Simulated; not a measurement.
# ZrS3: the cell at several levels of theory, part 2 of 3

Plane waves.

**3. r2SCAN+rVV10: cell and atoms**

The cell of step 2 is the starting point.

Contents of input.yaml:

```yaml
crystal:
  lattice:
    - [5.0934530599, 0.0, 0.022083256]
    - [0.0, 3.610628284, 0.0]
    - [-1.1298119763, 0.0, 8.822176592]
  atoms:
    - { symbol: Zr, position: [0.2833485071, 0.75, 0.6562232899] }
    - { symbol: Zr, position: [0.7166514929, 0.25, 0.3437767101] }
    - { symbol: S, position: [0.8786793516, 0.75, 0.1643945219] }
    - { symbol: S, position: [0.1213206484, 0.25, 0.8356054781] }
    - { symbol: S, position: [0.2376737083, 0.25, 0.4440269834] }
    - { symbol: S, position: [0.7623262917, 0.75, 0.5559730166] }
    - { symbol: S, position: [0.5290910548, 0.25, 0.8305632231] }
    - { symbol: S, position: [0.4709089452, 0.75, 0.1694367769] }
kpoints:
  mp_grid: { grid: [4, 6, 4] }
hamiltonian:
  xc: r2scan
  dispersion: rvv10
scf:
  occupations: { method: fermi_dirac, width: 0.02 }
relax:
  f_tol: 0.005
  cell: {}
```

The run is started by

```console
> dft run input.yaml --threads 2 --pin off --max-ram 29491MiB --backend cpu --events-out ev --progress --plain --runs-dir out
```

What it wrote:

```text
Engine: dft, x86_64-unknown-linux-gnu
Pseudopotentials: kind: paw
Pseudopotential: Zr, paw, valence charge 12, recommended cutoff 500 eV (meta_gga), Zr.paw
Pseudopotential: S, paw, valence charge 6, recommended cutoff 500 eV (meta_gga), S.paw
Functional definition: r2SCAN+rVV10
  parameter k0 = 0.174
  parameter k1 = 0.065
  parameter a1 = 4.9479
  exchange = r2scan_x(k0 = k0, k1 = k1, a1 = a1)
  correlation = r2scan_c + rvv10(11.95, 0.0093)
Crystal: 8 atoms, lattice volume = 162.335 Å³
Basis set: ecut = 500 eV, 4137 PW (Γ), exchange–correlation on 180×120×300 points (64 copies of the dense FFT grid, shifted against one another)
Bands: 38, of which v1, the nominal top of the filled ones, is band 30 counted from 1 (29 counted from 0)
Symmetry: 4 space group operations
Space group: P21/m (ITA 11), of the structure as read, at distance tolerance 5.5e-5 Å
k-points: 40 of 96
Non-local potential: Zr, projectors of the file, l = 0: 3, l = 1: 2, l = 2: 2, l = 3: 2
Non-local potential: S, projectors of the file, l = 0: 2, l = 1: 2, l = 2: 2
PAW form: soft (Blöchl's): semilocal exchange-correlation on the pseudo side does not see the compensation charge
rVV10 density: all electrons in the spheres
PAW frozen core: Zr, regenerated for the run's functional (the file was generated under x = pbe(κ = 0.804, μ = 0.2195149727645171), c = pbe(β = 0.06672455060314922))
PAW frozen core: S, regenerated for the run's functional (the file was generated under x = pbe(κ = 0.804, μ = 0.2195149727645171), c = pbe(β = 0.06672455060314922))
PAW one-centre angular grid: Zr, 590 points (default); XC on 160 Gauss nodes
PAW one-centre angular grid: S, 302 points (default); XC on 160 Gauss nodes
Initial density: superposition of atomic densities (neutral atoms: chi_scale 0, normalization atom), corrected by the library's trained network
Initial wavefunctions: pseudopotential atomic-orbital guess
Functional: x = r2scan, c = r2scan + rvv10(b = 11.95, C = 0.0093); τ floored in thin density (d = 2e-4 eV/Å³)
SCF iter   1: F=—  HF=-13829.951634 eV  |F-HF|=—  |Δ(HF+E_count)|=         —  Δρ=8.25e-3  dr2=1.49e-1  dr2_τ=1.04e-1  ethr=1.77e-3  ⟨swp⟩=6.1  Hψ=6706  notcnv=0
preconditioner: auto → Resta (q_TF=auto, 2.311 Å⁻¹)  ε∞=5.5  [insulator: Δε(μ)=1.398 eV  Ē_g=9.135 eV  σ=0.020 eV  W_gap=1.00  n_scr=38 (ndim 8)  ℏωp=19.3 eV  f_vac=0.005  D(μ)=0.00/eV (n_scr^D=0)  ε∞_Penn≈5.5]
SCF iter   2: F=—  HF=-13830.083671 eV  |F-HF|=—  |Δ(HF+E_count)|=   1.32e-1  Δρ=4.53e-3  dr2=2.99e-2  dr2_τ=2.08e-3  ethr=2.48e-4  ⟨swp⟩=3.9  Hψ=3376  notcnv=0  defer=101
SCF iter   3: F=—  HF=-13830.084701 eV  |F-HF|=—  |Δ(HF+E_count)|=   1.03e-3  Δρ=1.02e-3  dr2=1.14e-3  dr2_τ=8.28e-5  ethr=4.98e-5  ⟨swp⟩=3.7  Hψ=2854  notcnv=0  defer=61
automatic band count: iteration 3 solves 37 bands in place of 38: the levels show a gap, and the empty bands left out lie too high to hold charge; the band table lists the bands solved (type scf.n_extra_bands for more)
SCF iter   4: F=—  HF=-13830.085166 eV  |F-HF|=—  |Δ(HF+E_count)|=   4.65e-4  Δρ=2.11e-4  dr2=1.18e-4  dr2_τ=7.64e-6  ethr=1.90e-6  ⟨swp⟩=2.0  Hψ=2315  notcnv=0  defer=61
SCF iter   5: F=—  HF=-13830.085178 eV  |F-HF|=—  |Δ(HF+E_count)|=   1.22e-5  Δρ=5.91e-5  dr2=7.22e-6  dr2_τ=7.82e-7  ethr=1.96e-7  ⟨swp⟩=2.1  Hψ=2267  notcnv=0  defer=61
SCF iter   6: F=—  HF=-13830.085274 eV  |F-HF|=—  |Δ(HF+E_count)|=   9.57e-5  Δρ=1.94e-5  dr2=1.67e-6  dr2_τ=8.73e-8  ethr=1.20e-8  ⟨swp⟩=2.7  Hψ=2451  notcnv=0  defer=61
SCF iter   7: F=-13830.085274 eV  HF=-13830.085274 eV  |F-HF|=6.20e-9  |Δ(HF+E_count)|=   4.06e-8  Δρ=5.47e-6  dr2=6.29e-8  dr2_τ=4.43e-9  ethr=1.67e-10  ⟨swp⟩=3.5  Hψ=6074  notcnv=0
SCF 1 converged in 7 iterations: F = -13830.085274 eV  dr2 = 6.29e-8
relax step   1: F+E_penalty+E_count = -13830.08527378 eV  Δ(F+E_penalty+E_count) = +0.000e0 eV  max|allowed force component| = 2.280e-1 eV/Å  Δτ_max = 0.0000 Å  P = +1.469 GPa  Ω = 162.335 Å³  (7 SCF iters, dr2 threshold 1.00e-7 eV, accepted)
Crystal: 8 atoms, lattice volume = 173.692 Å³
Basis set: ecut = 500 eV, 4439 PW (Γ), exchange–correlation on 180×120×300 points (64 copies of the dense FFT grid, shifted against one another)
rVV10 density: all electrons in the spheres
Initial density: handed on by an earlier stage of this run
Initial wavefunctions: those handed on with the density
iter 1 solved again at ethr=6.46e-4 eV; its pass at ethr=3.10e-3 eV (dr2=3.88e-1 eV) is discarded
SCF iter   1: F=—  HF=-13829.696715 eV  |F-HF|=—  |Δ(HF+E_count)|=         —  Δρ=8.13e-3  dr2=4.03e-1  dr2_τ=3.25e-1  ethr=6.46e-4  ⟨swp⟩=1.0  Hψ=7791  notcnv=0
automatic band count: iteration 1 solves 35 bands in place of 38: the levels show a gap, and the empty bands left out lie too high to hold charge; the band table lists the bands solved (type scf.n_extra_bands for more)
preconditioner: auto → Resta (q_TF=auto, 2.285 Å⁻¹)  ε∞=5.8  [insulator: Δε(μ)=1.592 eV  Ē_g=8.530 eV  σ=0.020 eV  W_gap=1.00  n_scr=40 (ndim 8)  ℏωp=18.7 eV  f_vac=0.030  D(μ)=0.00/eV (n_scr^D=0)  ε∞_Penn≈5.8]
SCF iter   2: F=—  HF=-13830.072150 eV  |F-HF|=—  |Δ(HF+E_count)|=   3.75e-1  Δρ=4.22e-3  dr2=4.80e-2  dr2_τ=3.62e-3  ethr=6.46e-4  ⟨swp⟩=3.3  Hψ=2500  notcnv=0
SCF iter   3: F=—  HF=-13830.066000 eV  |F-HF|=—  |Δ(HF+E_count)|=   6.15e-3  Δρ=1.70e-3  dr2=7.33e-3  dr2_τ=4.89e-4  ethr=8.01e-5  ⟨swp⟩=2.1  Hψ=2273  notcnv=0  defer=5
SCF iter   4: F=—  HF=-13830.065981 eV  |F-HF|=—  |Δ(HF+E_count)|=   1.87e-5  Δρ=5.40e-4  dr2=6.65e-4  dr2_τ=3.11e-5  ethr=1.22e-5  ⟨swp⟩=2.1  Hψ=2220  notcnv=0  defer=8
SCF iter   5: F=—  HF=-13830.066241 eV  |F-HF|=—  |Δ(HF+E_count)|=   2.60e-4  Δρ=1.15e-4  dr2=3.67e-5  dr2_τ=2.47e-6  ethr=1.11e-6  ⟨swp⟩=2.0  Hψ=2273  notcnv=0  defer=8
SCF iter   6: F=—  HF=-13830.066254 eV  |F-HF|=—  |Δ(HF+E_count)|=   1.32e-5  Δρ=3.35e-5  dr2=2.57e-6  dr2_τ=1.71e-7  ethr=6.12e-8  ⟨swp⟩=2.0  Hψ=2124  notcnv=0  defer=8
SCF iter   7: F=-13830.066255 eV  HF=-13830.066255 eV  |F-HF|=3.32e-8  |Δ(HF+E_count)|=   9.78e-7  Δρ=6.44e-6  dr2=1.11e-7  dr2_τ=3.90e-9  ethr=1.33e-9  ⟨swp⟩=4.6  Hψ=5236  notcnv=0
SCF 2 converged in 7 iterations: F = -13830.066255 eV  dr2 = 1.11e-7
relax step   2: F+E_penalty+E_count = -13830.06625535 eV  Δ(F+E_penalty+E_count) = +1.902e-2 eV  max|allowed force component| = 1.702e-1 eV/Å  Δτ_max = 0.0956 Å  P = -1.271 GPa  Ω = 173.692 Å³  energy of the carried Pulay correction = -2.557e-3 eV  (7 SCF iters, dr2 threshold 8.00e-7 eV, rejected (line search))
Crystal: 8 atoms, lattice volume = 167.387 Å³
Basis set: ecut = 500 eV, 4261 PW (Γ), exchange–correlation on 180×120×300 points (64 copies of the dense FFT grid, shifted against one another)
rVV10 density: all electrons in the spheres
iter 1 solved again at ethr=2.48e-4 eV; its pass at ethr=3.10e-3 eV (dr2=1.49e-1 eV) is discarded
SCF iter   1: F=—  HF=-13830.106933 eV  |F-HF|=—  |Δ(HF+E_count)|=         —  Δρ=5.17e-3  dr2=1.56e-1  dr2_τ=1.39e-1  ethr=2.48e-4  ⟨swp⟩=1.2  Hψ=7663  notcnv=0
automatic band count: iteration 1 solves 35 bands in place of 38: the levels show a gap, and the empty bands left out lie too high to hold charge; the band table lists the bands solved (type scf.n_extra_bands for more)
preconditioner: auto → Resta (q_TF=auto, 2.299 Å⁻¹)  ε∞=6.0  [insulator: Δε(μ)=1.433 eV  Ē_g=8.507 eV  σ=0.020 eV  W_gap=1.00  n_scr=38 (ndim 8)  ℏωp=19.0 eV  f_vac=0.008  D(μ)=0.00/eV (n_scr^D=0)  ε∞_Penn≈6.0]
SCF iter   2: F=—  HF=-13830.111782 eV  |F-HF|=—  |Δ(HF+E_count)|=   4.85e-3  Δρ=2.87e-3  dr2=1.49e-2  dr2_τ=1.52e-3  ethr=2.48e-4  ⟨swp⟩=2.7  Hψ=2292  notcnv=0
SCF iter   3: F=—  HF=-13830.111003 eV  |F-HF|=—  |Δ(HF+E_count)|=   7.79e-4  Δρ=1.19e-3  dr2=2.74e-3  dr2_τ=1.83e-4  ethr=2.48e-5  ⟨swp⟩=2.1  Hψ=2267  notcnv=0
SCF iter   4: F=—  HF=-13830.111094 eV  |F-HF|=—  |Δ(HF+E_count)|=   9.10e-5  Δρ=3.21e-4  dr2=2.06e-4  dr2_τ=9.60e-6  ethr=4.56e-6  ⟨swp⟩=2.0  Hψ=2058  notcnv=0
SCF iter   5: F=—  HF=-13830.111147 eV  |F-HF|=—  |Δ(HF+E_count)|=   5.29e-5  Δρ=7.06e-5  dr2=1.11e-5  dr2_τ=1.01e-6  ethr=3.43e-7  ⟨swp⟩=2.0  Hψ=2274  notcnv=0
SCF iter   6: F=—  HF=-13830.111151 eV  |F-HF|=—  |Δ(HF+E_count)|=   4.86e-6  Δρ=1.93e-5  dr2=7.61e-7  dr2_τ=4.96e-8  ethr=1.85e-8  ⟨swp⟩=2.0  Hψ=2220  notcnv=0
SCF iter   7: F=—  HF=-13830.111246 eV  |F-HF|=—  |Δ(HF+E_count)|=   9.43e-5  Δρ=3.81e-6  dr2=4.06e-8  dr2_τ=1.27e-9  ethr=1.27e-9  ⟨swp⟩=2.0  Hψ=2197  notcnv=0
SCF iter   8: F=—  HF=-13830.111246 eV  |F-HF|=—  |Δ(HF+E_count)|=   1.31e-8  Δρ=7.24e-7  dr2=1.14e-9  dr2_τ=6.15e-11  ethr=6.77e-11  ⟨swp⟩=2.0  Hψ=2258  notcnv=0
SCF iter   9: F=—  HF=-13830.111246 eV  |F-HF|=—  |Δ(HF+E_count)|=  7.00e-10  Δρ=1.93e-7  dr2=8.28e-11  dr2_τ=5.09e-12  ethr=1.00e-12  ⟨swp⟩=5.0  Hψ=5875  notcnv=0
SCF iter  10: F=-13830.111246 eV  HF=-13830.111246 eV  |F-HF|=1.82e-12  |Δ(HF+E_count)|=  3.64e-11  Δρ=3.83e-8  dr2=3.50e-12  dr2_τ=2.20e-13  ethr=1.00e-12  ⟨swp⟩=4.2  Hψ=4690  notcnv=0
SCF 3 converged in 10 iterations: F = -13830.111246 eV  dr2 = 3.50e-12
relax step   3: F+E_penalty+E_count = -13830.11124574 eV  Δ(F+E_penalty+E_count) = -2.597e-2 eV  max|allowed force component| = 7.736e-2 eV/Å  Δτ_max = 0.0332 Å  P = -0.182 GPa  Ω = 167.387 Å³  energy of the carried Pulay correction = -1.159e-3 eV  (10 SCF iters, accepted)
Crystal: 8 atoms, lattice volume = 167.559 Å³
rVV10 density: all electrons in the spheres
iter 1 solved again at ethr=1.07e-6 eV; its pass at ethr=3.10e-3 eV (dr2=6.41e-4 eV) is discarded
SCF iter   1: F=—  HF=-13830.108701 eV  |F-HF|=—  |Δ(HF+E_count)|=         —  Δρ=6.94e-4  dr2=5.41e-4  dr2_τ=7.41e-3  ethr=1.07e-6  ⟨swp⟩=2.5  Hψ=7517  notcnv=0
automatic band count: iteration 1 solves 35 bands in place of 38: the levels show a gap, and the empty bands left out lie too high to hold charge; the band table lists the bands solved (type scf.n_extra_bands for more)
preconditioner: auto → Resta (q_TF=auto, 2.299 Å⁻¹)  ε∞=6.0  [insulator: Δε(μ)=1.456 eV  Ē_g=8.545 eV  σ=0.020 eV  W_gap=1.00  n_scr=38 (ndim 8)  ℏωp=19.0 eV  f_vac=0.010  D(μ)=0.00/eV (n_scr^D=0)  ε∞_Penn≈6.0]
SCF iter   2: F=—  HF=-13830.111865 eV  |F-HF|=—  |Δ(HF+E_count)|=   3.16e-3  Δρ=4.00e-4  dr2=1.54e-4  dr2_τ=7.35e-6  ethr=9.02e-7  ⟨swp⟩=2.0  Hψ=2718  notcnv=0
SCF iter   3: F=—  HF=-13830.111977 eV  |F-HF|=—  |Δ(HF+E_count)|=   1.12e-4  Δρ=5.12e-5  dr2=7.59e-6  dr2_τ=8.72e-7  ethr=2.57e-7  ⟨swp⟩=2.1  Hψ=2133  notcnv=0
SCF iter   4: F=—  HF=-13830.111979 eV  |F-HF|=—  |Δ(HF+E_count)|=   2.51e-6  Δρ=2.27e-5  dr2=8.42e-7  dr2_τ=7.92e-8  ethr=1.26e-8  ⟨swp⟩=2.1  Hψ=2048  notcnv=0
SCF iter   5: F=-13830.111980 eV  HF=-13830.111980 eV  |F-HF|=4.00e-8  |Δ(HF+E_count)|=   4.42e-7  Δρ=7.08e-6  dr2=1.35e-7  dr2_τ=1.40e-8  ethr=6.23e-10  ⟨swp⟩=4.4  Hψ=5069  notcnv=0
SCF 4 converged in 5 iterations: F = -13830.111980 eV  dr2 = 1.35e-7
relax step   4: F+E_penalty+E_count = -13830.11197978 eV  Δ(F+E_penalty+E_count) = -7.340e-4 eV  max|allowed force component| = 4.492e-2 eV/Å  Δτ_max = 0.0088 Å  P = -0.068 GPa  Ω = 167.559 Å³  energy of the carried Pulay correction = -1.198e-3 eV  (5 SCF iters, dr2 threshold 3.74e-7 eV, accepted)
Crystal: 8 atoms, lattice volume = 167.456 Å³
Basis set: ecut = 500 eV, 4257 PW (Γ), exchange–correlation on 180×120×300 points (64 copies of the dense FFT grid, shifted against one another)
rVV10 density: all electrons in the spheres
iter 1 solved again at ethr=1.03e-6 eV; its pass at ethr=3.10e-3 eV (dr2=6.18e-4 eV) is discarded
SCF iter   1: F=—  HF=-13830.110880 eV  |F-HF|=—  |Δ(HF+E_count)|=         —  Δρ=6.34e-4  dr2=5.37e-4  dr2_τ=3.05e-3  ethr=1.03e-6  ⟨swp⟩=2.5  Hψ=7457  notcnv=0
automatic band count: iteration 1 solves 35 bands in place of 38: the levels show a gap, and the empty bands left out lie too high to hold charge; the band table lists the bands solved (type scf.n_extra_bands for more)
preconditioner: auto → Resta (q_TF=auto, 2.299 Å⁻¹)  ε∞=6.0  [insulator: Δε(μ)=1.449 eV  Ē_g=8.554 eV  σ=0.020 eV  W_gap=1.00  n_scr=38 (ndim 8)  ℏωp=19.0 eV  f_vac=0.010  D(μ)=0.00/eV (n_scr^D=0)  ε∞_Penn≈6.0]
SCF iter   2: F=—  HF=-13830.112208 eV  |F-HF|=—  |Δ(HF+E_count)|=   1.33e-3  Δρ=3.53e-4  dr2=1.27e-4  dr2_τ=4.42e-6  ethr=8.96e-7  ⟨swp⟩=2.0  Hψ=2639  notcnv=0
SCF iter   3: F=—  HF=-13830.112222 eV  |F-HF|=—  |Δ(HF+E_count)|=   1.36e-5  Δρ=6.42e-5  dr2=8.41e-6  dr2_τ=1.16e-6  ethr=2.11e-7  ⟨swp⟩=2.0  Hψ=2008  notcnv=0
SCF iter   4: F=—  HF=-13830.112320 eV  |F-HF|=—  |Δ(HF+E_count)|=   9.80e-5  Δρ=2.01e-5  dr2=8.03e-7  dr2_τ=1.03e-7  ethr=1.40e-8  ⟨swp⟩=2.0  Hψ=2054  notcnv=0
SCF iter   5: F=-13830.112320 eV  HF=-13830.112320 eV  |F-HF|=2.02e-8  |Δ(HF+E_count)|=   2.97e-7  Δρ=5.57e-6  dr2=6.74e-8  dr2_τ=4.16e-9  ethr=2.10e-10  ⟨swp⟩=5.0  Hψ=5601  notcnv=0
SCF 5 converged in 5 iterations: F = -13830.112320 eV  dr2 = 6.74e-8
relax step   5: F+E_penalty+E_count = -13830.11232031 eV  Δ(F+E_penalty+E_count) = -3.405e-4 eV  max|allowed force component| = 1.595e-2 eV/Å  Δτ_max = 0.0074 Å  P = +0.025 GPa  Ω = 167.456 Å³  energy of the carried Pulay correction = -1.175e-3 eV  (5 SCF iters, dr2 threshold 1.26e-7 eV, accepted)
Crystal: 8 atoms, lattice volume = 167.445 Å³
rVV10 density: all electrons in the spheres
iter 1 solved again at ethr=5.30e-8 eV; its pass at ethr=3.10e-3 eV (dr2=3.18e-5 eV) is discarded
SCF iter   1: F=—  HF=-13830.112206 eV  |F-HF|=—  |Δ(HF+E_count)|=         —  Δρ=1.77e-4  dr2=3.18e-5  dr2_τ=1.16e-4  ethr=5.30e-8  ⟨swp⟩=2.8  Hψ=7380  notcnv=0
automatic band count: iteration 1 solves 35 bands in place of 38: the levels show a gap, and the empty bands left out lie too high to hold charge; the band table lists the bands solved (type scf.n_extra_bands for more)
preconditioner: auto → Resta (q_TF=auto, 2.299 Å⁻¹)  ε∞=6.0  [insulator: Δε(μ)=1.448 eV  Ē_g=8.553 eV  σ=0.020 eV  W_gap=1.00  n_scr=38 (ndim 8)  ℏωp=19.0 eV  f_vac=0.010  D(μ)=0.00/eV (n_scr^D=0)  ε∞_Penn≈6.0]
SCF iter   2: F=—  HF=-13830.112266 eV  |F-HF|=—  |Δ(HF+E_count)|=   5.94e-5  Δρ=9.91e-5  dr2=8.39e-6  dr2_τ=2.37e-7  ethr=5.30e-8  ⟨swp⟩=2.0  Hψ=2480  notcnv=0
SCF iter   3: F=—  HF=-13830.112364 eV  |F-HF|=—  |Δ(HF+E_count)|=   9.81e-5  Δρ=1.41e-5  dr2=4.71e-7  dr2_τ=3.67e-8  ethr=1.40e-8  ⟨swp⟩=2.1  Hψ=2120  notcnv=0
SCF iter   4: F=—  HF=-13830.112364 eV  |F-HF|=—  |Δ(HF+E_count)|=   1.42e-7  Δρ=4.66e-6  dr2=4.17e-8  dr2_τ=3.06e-9  ethr=7.85e-10  ⟨swp⟩=2.0  Hψ=1988  notcnv=0
SCF iter   5: F=-13830.112364 eV  HF=-13830.112364 eV  |F-HF|=4.12e-9  |Δ(HF+E_count)|=   2.61e-8  Δρ=1.68e-6  dr2=8.94e-9  dr2_τ=1.04e-9  ethr=2.65e-11  ⟨swp⟩=4.9  Hψ=5300  notcnv=0
SCF 6 converged in 5 iterations: F = -13830.112364 eV  dr2 = 8.94e-9
relax step   6: F+E_penalty+E_count = -13830.11236388 eV  Δ(F+E_penalty+E_count) = -4.358e-5 eV  max|allowed force component| = 1.771e-3 eV/Å  Δτ_max = 0.0024 Å  P = +0.001 GPa  Ω = 167.445 Å³  energy of the carried Pulay correction = -1.172e-3 eV  (5 SCF iters, dr2 threshold 1.59e-8 eV, accepted)
rVV10 density: all electrons in the spheres
Initial wavefunctions: pseudopotential atomic-orbital guess (no wavefunctions were taken with the density)
iter 1 solved again at ethr=1.30e-7 eV; its pass at ethr=3.10e-3 eV (dr2=7.78e-5 eV) is discarded
SCF iter   1: F=—  HF=-13830.113478 eV  |F-HF|=—  |Δ(HF+E_count)|=         —  Δρ=5.23e-5  dr2=4.66e-7  dr2_τ=4.57e-6  ethr=1.30e-7  ⟨swp⟩=3.0  Hψ=11188  notcnv=0
preconditioner: auto → Resta (q_TF=auto, 2.299 Å⁻¹)  ε∞=5.5  [insulator: Δε(μ)=1.448 eV  Ē_g=8.987 eV  σ=0.020 eV  W_gap=1.00  n_scr=38 (ndim 8)  ℏωp=19.0 eV  f_vac=0.010  D(μ)=0.00/eV (n_scr^D=0)  ε∞_Penn≈5.5]
SCF iter   2: F=—  HF=-13830.113577 eV  |F-HF|=—  |Δ(HF+E_count)|=   9.88e-5  Δρ=2.76e-5  dr2=1.32e-7  dr2_τ=2.27e-7  ethr=7.77e-10  ⟨swp⟩=2.0  Hψ=2697  notcnv=0
SCF iter   3: F=—  HF=-13830.113578 eV  |F-HF|=—  |Δ(HF+E_count)|=   3.63e-7  Δρ=2.11e-6  dr2=1.37e-8  dr2_τ=3.43e-9  ethr=2.20e-10  ⟨swp⟩=2.0  Hψ=2713  notcnv=0
SCF iter   4: F=—  HF=-13830.113578 eV  |F-HF|=—  |Δ(HF+E_count)|=  9.59e-10  Δρ=5.54e-7  dr2=4.93e-10  dr2_τ=1.07e-10  ethr=2.28e-11  ⟨swp⟩=2.1  Hψ=2045  notcnv=0
SCF iter   5: F=-13830.113578 eV  HF=-13830.113578 eV  |F-HF|=1.27e-11  |Δ(HF+E_count)|=  2.46e-10  Δρ=1.76e-7  dr2=5.02e-11  dr2_τ=4.67e-12  ethr=1.00e-12  ⟨swp⟩=5.0  Hψ=5555  notcnv=0
SCF 7 converged in 5 iterations: F = -13830.113578 eV  dr2 = 5.02e-11
relax step   7: F+E_penalty+E_count = -13830.11357754 eV  Δ(F+E_penalty+E_count) = -1.214e-3 eV  max|allowed force component| = 1.761e-3 eV/Å  Δτ_max = 0.0000 Å  P = +0.003 GPa  Ω = 167.445 Å³  stress off target by 8.68e-3 GPa  SCF on the basis re-selected at this cell (its energy is not comparable with the rows above)  (5 SCF iters)
basis re-selected at this cell: Δ(F+E_penalty+E_count) = -1.214e-3 eV, ΔP = +0.002 GPa vs the last step (what re-selecting the basis moved, of the pressure what is left beyond the Pulay correction that the steps carried, after the strain that the cell walked since its last selection, with what the two solves' SCF thresholds leave and, on support functions, any second-order correction that the steps lacked; it is no measure of the basis error at this ecutwfc). This SCF's stress stands 8.68e-3 GPa from its target on what of the cell is left free (relax.cell.stress_tol is 5.00e-2 GPa) and its largest allowed force component is 1.76e-3 eV/Å (relax.f_tol is 5.00e-3 eV/Å): within both
SCF converged after 5 iterations
Free energy (F): -13830.113578 eV
Harris-Foulkes:  -13830.113578 eV  (|F-HF|=1.27e-11)
Internal energy: -13830.113578 eV  (E = F + TS)
E sigma→0 (E₀):  -13830.113578 eV
Fermi energy:    7.877359 eV
--- Per-component energies (eV) ---
  E_band       = -341.552561
  E_kinetic    = 1305.756453
  E_local      = -2958.452881  (includes V_loc(G=0)·N_el)
  E_nonlocal   = 325.189483
  E_hartree    = 1058.017452
  E_xc         = -858.208647
  E_vxc        = -991.331734  (∫ρ·V_xc dr)
  E_paw        = -9597.068893  (= ΣΔE_a)
  E_vpaw       = -189.928171  (= ΣTr[D̂ρ^β])
  E_aug_tail   = 0.000013  (compensation charges beyond the density's cutoff)
  E_vtau       = 51.179537  (kinetic-family band-sum trace: ∫τ·v_τ [+ j·A + Jᵃ·Aᵃ] dr)
  E_ewald      = -3104.358474
  E_core_change = -0.988084  (= ΣΔE_core)
  E_smearing   = -0.000000  (= −TS)
  E_closure    = 0.000000  (closes the sum)
  Σ components = -13830.113578   (vs F -13830.113578, Δ=0.00e0)
--- Forces (eV/Å), atoms counted from 1 ---
  atom   1  Zr    -0.00176113    -0.00000000    -0.00007593
  atom   2  Zr     0.00176113     0.00000000     0.00007593
  atom   3  S     -0.00064205     0.00000000     0.00051459
  atom   4  S      0.00064205    -0.00000000    -0.00051459
  atom   5  S      0.00150720    -0.00000000    -0.00032585
  atom   6  S     -0.00150720     0.00000000     0.00032585
  atom   7  S      0.00070919     0.00000000     0.00109300
  atom   8  S     -0.00070919    -0.00000000    -0.00109300
  max |Σ_I F_I| component: 0.00e0 eV/Å
--- Stress (GPa, compression-positive) ---
       -0.001939      -0.000000       0.004342
       -0.000000       0.003560       0.000000
        0.004342       0.000000       0.006902
  P = ⅓ Tr σ = 0.0028 GPa (0.028 kbar)
--- Relaxed structure (6 steps of the walk, 5 accepted, 1 SCFs on fresh bases) ---
  F+E_penalty+E_count = -13830.11357754 eV   max|allowed force component| = 1.761e-3 eV/Å   (the final SCF, on the basis selected at the relaxed cell)
  cell:  # Å, volume = 167.4453 Å³
    - [5.15186696196886, -1.0791485303779147e-17, 0.005936413746376785]
    - [-7.62918733305816e-18, 3.637887212321524, -4.760824132089461e-18]
    - [-1.1712166313715648, -9.245284026147891e-18, 8.932923266490407]
  atoms:
    - { symbol: Zr, position: [0.28472666811211045, 0.7499999999999998, 0.6545999586254635] }
    - { symbol: Zr, position: [0.7152733318878897, 0.24999999999999997, 0.34540004137453645] }
    - { symbol: S, position: [0.8736667787478625, 0.7499999999999998, 0.16839952119518953] }
    - { symbol: S, position: [0.1263332212521377, 0.24999999999999997, 0.8316004788048106] }
    - { symbol: S, position: [0.23743182507871843, 0.24999999999999997, 0.4455089382481129] }
    - { symbol: S, position: [0.7625681749212818, 0.7499999999999998, 0.5544910617518873] }
    - { symbol: S, position: [0.5271957256709046, 0.24999999999999997, 0.8283992555362889] }
    - { symbol: S, position: [0.47280427432909544, 0.7499999999999998, 0.1716007444637109] }
```

Wall time 1.9 min (2 threads of AMD EPYC 7R13 (Zen 3), shared host); peak memory 1.2 GiB.

The path of the relaxation:

```
step  energy change (meV/atom)  largest force (eV/Å)  pressure (GPa)  volume (Å³/atom)
   1                       0.0                0.2280            1.47            20.292
  2*                       2.4                0.1702           -1.27            21.712
   3                      -3.2                0.0774           -0.18            20.923
   4                      -3.3                0.0449           -0.07            20.945
   5                      -3.4                0.0160            0.02            20.932
   6                      -3.4                0.0018            0.00            20.931
   7                      -3.5                0.0018            0.00            20.931
```

A star marks a trial step that the optimiser took back.

Step 7 solves the same cell on a plane-wave basis chosen anew, so the energy can jump there without a move.

The table lists every geometry solved, with passes on a fresh basis, whose energies don't compare exactly with the rows above.

|  | before | after | change |
| --- | --- | --- | --- |
| a (Å) | 5.094 | 5.152 | +1.15 % |
| b (Å) | 3.611 | 3.638 | +0.75 % |
| c (Å) | 8.894 | 9.009 | +1.29 % |
| β (°) | 97.049 | 97.404 | +0.36 % |
| volume (Å³/atom) | 20.292 | 20.931 | +3.15 % |
| shortest distance (Å) | 2.083 | 2.069 | -0.67 % |
| space group | P2_1/m | P2_1/m | same |

(Continued in part 3 of 3.)
